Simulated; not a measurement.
Run this with the Python package of the program (0.2.0) and show what comes out.

`robust.py`
```python
from dataclasses import dataclass

import dft as az


@dataclass(frozen=True)
class Options:
    smearing: str = "gaussian"
    functional: str = "PBEsol"
    mixing_beta: float = 0.6
    max_iterations: int = 100
    n_empty: int = 8
    ecut: int = 420
    k_spacing: float = 0.29


opts = Options()

structure = (
    az.Lattice.from_parameters(4.156929, 4.156929, 4.156929, alpha=90.0, beta=90.0, gamma=90.0)
    .atom("Ti", (0.5, 0.5, 0.0))
    .atom("Ti", (0.5, 0.0, 0.5))
    .atom("Ti", (0.0, 0.5, 0.5))
    .atom("Sn", (0.0, 0.0, 0.0))
)

job = structure.calculation()
job = job.occupations(opts.smearing, width=50 * az.meV)
job = job.functional(opts.functional)
job = job.mixing("broyden", ndim=4, beta=opts.mixing_beta)
job = job.scf(max_iterations=opts.max_iterations, extra_bands=opts.n_empty, lower_state_search="off").basis(opts.ecut, density_ratio=6)
job = job.kpoints(spacing=opts.k_spacing)

token = az.CancelToken()


def watch(event):
    if event["event"] == "scf_iter":
        row = event["data"]
        print(f"iteration {row['iter']:2d}  Harris-Foulkes {row['harris_foulkes_ev']:.5f} eV  residual {row['dr2_ev']:.2e} eV")
        if row["dr2_ev"] < 1e-3:
            token.cancel()


try:
    job.session().plan().execute(on_event=watch, cancel=token)
    print("finished before the stop was seen")
except az.CancelledError:
    print("stopped by the token")
```

Output of `python robust.py`:
```text
iteration  1  Harris-Foulkes -13372.71480 eV  residual 6.75e-02 eV
iteration  2  Harris-Foulkes -13372.69637 eV  residual 1.46e-03 eV
iteration  3  Harris-Foulkes -13372.69583 eV  residual 3.17e-04 eV
stopped by the token
```

The settings weren't tested for convergence. The structure comes from a database of computed cells and needn't be a stable or known phase. Run time: 1.9 s on 1 thread of Arm Neoverse V1 (shared host), peak memory 0.37 GiB.

(Lines on the test bed's own set-up are left out of the output.)
